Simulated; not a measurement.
# K₂PdBr₆: competing structures

Theory: DFT PBE, scalar-relativistic, plane waves, PAW. Settings: cutoff 420 eV, Γ-centred meshes no coarser than 0.19 Å⁻¹ for metals and 0.3 Å⁻¹ for insulators (2π included), Gaussian smearing.

Temperature and zero-point effects are left out. Only the structures computed here compete, so a lower one can exist. No dispersion correction is applied, so the spacing between layers, chains or molecules is poorly fixed, and with it the volume and density (K2PdBr6 P-3m1). No run is spin-polarised.

```json
{"#": "1", "started from": "database cell", "space group": "Fm-3m (No. 225)", "atoms": "9", "V (Å³/atom)": "32.4", "ΔE (meV/atom)": "0", "gap on mesh (eV)": "0.50"}
{"#": "2", "started from": "sites of a reported K2ReF6 cell, changed", "space group": "P-3m1 (No. 164)", "atoms": "9", "V (Å³/atom)": "37.6", "ΔE (meV/atom)": "32", "gap on mesh (eV)": "0.81"}
{"#": "3", "started from": "sites of a reported Sc6FeSb2 cell, changed", "space group": "P-62m (No. 189)", "atoms": "9", "V (Å³/atom)": "32.0", "ΔE (meV/atom)": "247", "gap on mesh (eV)": "0.27"}
```

The lowest structure: Space group Fm-3m (No. 225), cubic, a = 10.522 Å. K has 12 Br at 3.72 Å; around Pd lie 6 Br at 2.50 Å; around Br lie 1 Pd at 2.50 Å. Its energy against the elements is -0.963 eV/atom. Energies over the elements count from the lowest elemental structures computed at the same level, with no empirical corrections.

Space group Fm-3m (No. 225). a = 10.522 Å, b = 10.522 Å, c = 10.522 Å, α = 90.00°, β = 90.00°, γ = 90.00°
| atom | site | symmetry | x | y | z |
| --- | --- | --- | --- | --- | --- |
| K | 8c | -43m | 0.2500 | 0.7500 | 0.7500 |
| Pd | 4a | m-3m | 0.0000 | 0.0000 | 0.0000 |
| Br | 24e | 4m.m | 0.2379 | 0.0000 | 0.0000 |

The second: Space group P-3m1 (No. 164), trigonal, a = 7.321 Å, c = 7.297 Å. K is coordinated by 3 Br at 3.42 Å and 6 Br at 3.67 Å; Pd is coordinated by 6 Br at 2.51 Å; Br has 1 Pd at 2.51 Å.

Timing: 9 of the runs behind this took 4.3 s to 5.5 min of wall time each (median 22 s), on 1 to 2 threads of Arm Neoverse V1 or Intel Xeon Platinum 8488C (Sapphire Rapids), where recorded. Launch command of the longest: `dft run input.yaml --threads 1 --pin off --max-ram 2560MiB --backend cpu --events-out ev --progress --plain --runs-dir out`. Some hosts were shared with other jobs. The program was a development build.
